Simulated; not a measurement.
Formation energy of Zr2Ir

Level of theory: DFT, PBE, scalar-relativistic, no spin polarisation; plane waves to 420 eV with PAW datasets, 8×8×8 k-mesh, Gaussian smearing of 0.05 eV; PAW files: the program's generated set soft_2.

The chain of runs began from a structure of the Materials Project database, expanded in volume; all values here are this work's own. Such entries can be computed or ordered models and not known phases.

Symmetry: I4/mcm, No. 140, tetragonal system. The conventional cell has a = 6.528 Å, b = 6.528 Å, c = 5.744 Å, α = 90.00°, β = 90.00°, γ = 90.00°. Ir (site symmetry 422) has 8 Zr at 2.81 Å and 2 Ir at 2.87 Å as nearest neighbours. Around Zr (site symmetry m2m) lie 4 Ir at 2.81 Å and 3 Zr at 3.16 to 3.22 Å. (Shells end 15 % past the nearest neighbour.)

The elements were computed in their standard states with the same datasets, cutoff and functional. Total energies depend on the potentials used, so only differences within one code and one set of settings carry meaning.

Energy of the relaxed cell (6 atoms, smearing extrapolated to zero): -40610.019 eV. Elements, in eV/atom: Ir -11935.311, Zr -4183.837.

**Question.** What is the formation energy?

**Answer.** [-40610.019 − (2 × -11935.311 + 4 × -4183.837)] / 6 = -0.68 eV/atom, or -65 kJ per mole of atoms.

The value is for 0 K, without zero-point energy. A negative value shows stability against the elements alone, not against other compounds or structures.

These numbers lack spin–orbit coupling.

Cost: the PBE single point behind this (6 atoms in its input) needed 38 s of wall time on 4 threads of Arm Neoverse V2, with a peak memory of 1.1 GiB. The command was `dft run input.yaml --threads 4 --pin off --max-ram 7168MiB --backend cpu --events-out ev --progress --plain --runs-dir out`. The host was shared with other jobs. The program was a development build.
